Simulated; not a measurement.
Input and command of a calculation (plane waves; scalar-relativistic PAW potentials unless the input names others):

```yaml
crystal:
  lattice:
    - [3.2211517161, 0.0, 0.0]
    - [-1.610575858, 2.7895992156, 0.0]
    - [0.0, 0.0, 5.1676471363]
  atoms:
    - { symbol: Mg, position: [0.3333333333, 0.6666666667, 0.25] }
    - { symbol: Mg, position: [0.6666666667, 0.3333333333, 0.75] }
basis:
  ecutwfc: 500
kpoints:
  mp_grid: { grid: [18, 18, 8] }
hamiltonian:
  xc: r2scan
scf:
  occupations: { method: gaussian, width: 0.1 }
  max_iter: 75
output:
  forces: true
  eigenvalues: true
  stress: true
total_charge: 0.5
```

```bash
dft run input.yaml --threads 1 --pin off --max-ram 2560MiB --backend cpu --events-out ev --progress --plain --runs-dir out
```

Abridged log:
```
Basis set: ecut = 500 eV, 1165 PW (Γ), exchange–correlation on 96×96×160 points (64 copies of the dense FFT grid, shifted against one another)
Bands: 14, of which v1, the nominal top of the filled ones, is band 10 counted from 1 (9 counted from 0)
Symmetry: 24 space group operations
k-points: 185 of 2592
SCF iter   1: F=—  HF=-3856.029456 eV  |F-HF|=—  |Δ(HF+E_count)|=         —  Δρ=7.12e-2  dr2=1.34e0  dr2_τ=8.66e-4  ethr=1.77e-3  ⟨swp⟩=5.0  Hψ=14104  notcnv=0
SCF iter   2: F=—  HF=-3855.619674 eV  |F-HF|=—  |Δ(HF+E_count)|=   4.10e-1  Δρ=3.54e-2  dr2=4.36e-1  dr2_τ=5.80e-3  ethr=1.77e-3  ⟨swp⟩=2.0  Hψ=6334  notcnv=0  defer=23
SCF iter   3: F=—  HF=-3855.508609 eV  |F-HF|=—  |Δ(HF+E_count)|=   1.11e-1  Δρ=2.81e-3  dr2=4.07e-3  dr2_τ=5.37e-5  ethr=1.77e-3  ⟨swp⟩=2.6  Hψ=4933  notcnv=0  defer=23
SCF iter   4: F=—  HF=-3855.512670 eV  |F-HF|=—  |Δ(HF+E_count)|=   4.06e-3  Δρ=2.45e-4  dr2=8.46e-6  dr2_τ=1.23e-6  ethr=2.09e-5  ⟨swp⟩=2.0  Hψ=4493  notcnv=0  defer=23
SCF iter   5: F=—  HF=-3855.512704 eV  |F-HF|=—  |Δ(HF+E_count)|=   3.38e-5  Δρ=2.37e-5  dr2=9.56e-8  dr2_τ=2.63e-9  ethr=4.34e-8  ⟨swp⟩=2.0  Hψ=4410  notcnv=0  defer=23
SCF iter   6: F=-3855.512704 eV  HF=-3855.512704 eV  |F-HF|=4.41e-11  |Δ(HF+E_count)|=   2.13e-8  Δρ=7.48e-7  dr2=8.24e-11  dr2_τ=7.26e-12  ethr=4.90e-10  ⟨swp⟩=6.3  Hψ=12016  notcnv=0
SCF 1 converged in 6 iterations: F = -3855.512704 eV  dr2 = 8.24e-11
SCF converged after 6 iterations
Free energy (F): -3855.512704 eV
Harris-Foulkes:  -3855.512704 eV  (|F-HF|=4.41e-11)
Internal energy: -3855.509457 eV  (E = F + TS)
E sigma→0 (E₀):  -3855.511080 eV
Entropy (-TS):   -0.003247 eV (-1.624 meV/atom)
Fermi energy:    5.244185 eV
--- Forces (eV/Å), atoms counted from 1 ---
  atom   1  Mg     0.00000000     0.00000000     0.00000000
  atom   2  Mg     0.00000000     0.00000000     0.00000000
--- Stress (GPa, compression-positive) ---
        3.341217       0.000000       0.000000
        0.000000       3.341217       0.000000
        0.000000       0.000000       4.087107
  P = ⅓ Tr σ = 3.5898 GPa (35.898 kbar)
```

Question: What should be changed?

Answer: The fault is a net charge on a solid that should be neutral, 0.5 electrons a cell too few, offset by a uniform background, so that energy and pressure hang on that convention (total_charge: not typed → 0.5, the first being the value of the sound run). Setting it back cures it. The run converged all the same, with a total energy on another zero, pressure 3.59 GPa (with the neutralising background of the charged cell), largest force 0.000 eV/Å, no gap on the mesh, so convergence alone doesn't show that an input is right. A reference run on usual settings, whose relaxation ended at this geometry, converged, and the end of its own relaxation has pressure -1.08 GPa, largest force 0.000 eV/Å, no gap on the mesh (its cell was held, or driven to that pressure on purpose).

It took 10 s on 1 thread of Arm Neoverse V2, on a shared host, peak memory 0.47 GiB.